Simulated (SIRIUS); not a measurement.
LaSb: equation of state with PBEsol

Crystal: LaSb.

```
La Sb
1.0
     0.00000    3.24500    3.24500
     3.24500    0.00000    3.24500
     3.24500    3.24500    0.00000
La Sb
1 1
Direct
  0.00000 0.00000 0.00000
  0.50000 0.50000 0.50000
```

| Item | Value |
| --- | --- |
| Program | SIRIUS 7.12.0 |
| Task | equation of state |
| Functional | PBEsol |
| Potentials or basis | all-electron FP-LAPW |
| Cutoff | 168 eV |
| Basis | apw+lo standard |
| k mesh | 7 × 7 × 7 |
| Occupations | fermi-dirac, width 0.05 eV |
| Spin | no spin polarisation |
| Muffin tin radii | La 2.65, Sb 2.54 bohr |
| Basis cutoff (gk_cutoff) | 3.51 1/bohr |
| Cutoff of density and potential (pw_cutoff) | 20 1/bohr |
| lmax of the basis | 11 |
| lmax of density and potential | 8 |
| Valence relativity | iora |
| Core states | La 1s2s2p3s3p3d4s4p, Sb 1s2s2p3s3p3d |
| Local orbitals (radial functions) | La 14, Sb 14 |
| Smallest sphere radius times basis cutoff | 8.92 |

```
Equilibrium volume                      : 33.61 Å³/atom
Bulk modulus                            : 58 GPa
Pressure derivative of the bulk modulus : 4.4 (rough: it moves with the points fitted)
```

Energy against volume, from the lowest point:
```csv
volume (Å³/atom),energy (meV/atom)
32.120,12.87
32.803,3.71
33.487,0.00
34.170,1.57
34.853,7.92
35.537,18.00
36.220,32.02
```

All runs of the series together: 11 min on 1 thread of Arm Neoverse V1, on a shared host.

Spin-orbit coupling is left out, which matters for the levels of La, Sb.
